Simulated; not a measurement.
**Bands of LaI₂**

```
CELL_PARAMETERS angstrom
-1.96100 1.96100 6.98500
1.96100 -1.96100 6.98500
1.96100 1.96100 -6.98500
ATOMIC_POSITIONS crystal
La 0.00000 0.00000 0.00000
I 0.36500 0.36500 0.00000
I 0.63500 0.63500 0.00000
```

Atom numbers follow the list: La1, I2, I3.

The cell is COD entry 1529708, as deposited and not checked against the literature; nothing was relaxed.

Spin–orbit coupling is left out, though it moves levels of the heavy atoms by tenths of an eV or more.

These are results of DFT, PBE, all-electron LAPW, scalar-relativistic, not measurements.

Settings: a Γ-centred 6×6×9 k mesh, Fermi–Dirac smearing of 0.03 eV, basis error target 1 meV/atom, no spin polarisation; this mesh doesn't keep the crystal's whole symmetry, which leaves small spurious terms.

Points in fractions of the reciprocal vectors of this cell: Γ (0, 0, 0), X (0, 0, 0.5), P (0.25, 0.25, 0.25), N (0, 0.5, 0), M (0.5, 0.5, -0.5), S (0.27, 0.73, -0.27), S0 (-0.27, 0.27, 0.27). The path joins them by straight lines in the order Γ–X–P–N–Γ–M–S–S0–Γ; legs that retrace an earlier one aren't tabulated. Energies are in eV from the Fermi level.

(1) Metal or insulator at this level of theory?

(2) Tabulate bands 38 to 43, counted from the lowest band of the run, along the path.

## Answers

(1) No gap opens: metallic or semimetallic.

(2) 
| k (1/Å) | point | band 38 | band 39 | band 40 | band 41 | band 42 | band 43 |
| --- | --- | --- | --- | --- | --- | --- | --- |
| 0.00 | Γ | -2.67 | -2.48 | -1.23 | 0.75 | 0.93 | 1.07 |
| 0.28 |  | -3.16 | -2.61 | -0.49 | 0.87 | 0.93 | 1.03 |
| 0.57 |  | -3.79 | -2.66 | 0.57 | 0.68 | 1.01 | 1.04 |
| 0.85 |  | -4.21 | -2.73 | 0.84 | 0.92 | 0.93 | 1.10 |
| 1.13 | X | -4.36 | -2.83 | 0.63 | 0.98 | 0.99 | 1.15 |
| 1.19 |  | -4.37 | -2.83 | 0.64 | 0.98 | 0.99 | 1.15 |
| 1.25 |  | -4.41 | -2.84 | 0.68 | 0.99 | 0.99 | 1.15 |
| 1.30 |  | -4.47 | -2.84 | 0.72 | 0.99 | 0.99 | 1.15 |
| 1.36 | P | -4.55 | -2.84 | 0.73 | 0.99 | 0.99 | 1.15 |
| 1.56 |  | -4.26 | -2.88 | 0.91 | 0.93 | 0.98 | 1.11 |
| 1.76 |  | -3.73 | -3.00 | 0.54 | 0.97 | 1.00 | 1.10 |
| 1.96 |  | -3.32 | -2.97 | -0.10 | 0.93 | 0.97 | 1.03 |
| 2.16 | N | -3.20 | -2.53 | -0.38 | 0.91 | 0.96 | 1.01 |
| 2.37 |  | -3.13 | -2.65 | -0.22 | 0.86 | 0.92 | 1.01 |
| 2.57 |  | -2.87 | -2.86 | -0.28 | 0.80 | 0.94 | 1.00 |
| 2.78 |  | -2.74 | -2.59 | -0.85 | 0.84 | 0.90 | 1.04 |
| 2.99 | Γ | -2.67 | -2.48 | -1.23 | 0.75 | 0.93 | 1.07 |
| 3.10 |  | -2.69 | -2.67 | -1.23 | 0.75 | 0.85 | 1.06 |
| 3.22 |  | -2.77 | -2.77 | -1.24 | 0.69 | 0.76 | 1.06 |
| 3.33 |  | -2.87 | -2.87 | -1.24 | 0.55 | 0.77 | 1.06 |
| 3.44 | M | -2.98 | -2.98 | -1.25 | 0.50 | 0.77 | 1.06 |
| 3.62 |  | -3.01 | -2.94 | -0.94 | 0.61 | 0.85 | 1.03 |
| 3.81 |  | -3.08 | -2.78 | -0.50 | 0.66 | 0.96 | 1.00 |
| 3.99 |  | -3.17 | -2.60 | -0.44 | 0.82 | 0.98 | 0.98 |
| 4.18 | S | -3.21 | -2.51 | -0.46 | 0.94 | 0.97 | 0.97 |
| 4.30 |  | -3.21 | -2.52 | -0.42 | 0.92 | 0.96 | 1.00 |
| 4.41 |  | -3.20 | -2.53 | -0.38 | 0.91 | 0.96 | 1.01 |
| 4.53 |  | -3.21 | -2.52 | -0.42 | 0.92 | 0.96 | 1.00 |
| 4.65 | S0 | -3.21 | -2.51 | -0.46 | 0.94 | 0.97 | 0.97 |
| 4.86 |  | -3.11 | -2.64 | -0.20 | 0.89 | 0.97 | 0.97 |
| 5.08 |  | -2.93 | -2.83 | -0.19 | 0.83 | 0.95 | 0.98 |
| 5.29 |  | -2.75 | -2.57 | -0.81 | 0.86 | 0.91 | 1.03 |
| 5.51 | Γ | -2.67 | -2.48 | -1.23 | 0.75 | 0.93 | 1.07 |

The run behind this (3 atoms in its input) took 87 s (wall time) on one thread (processor not recorded). The program was a development build.
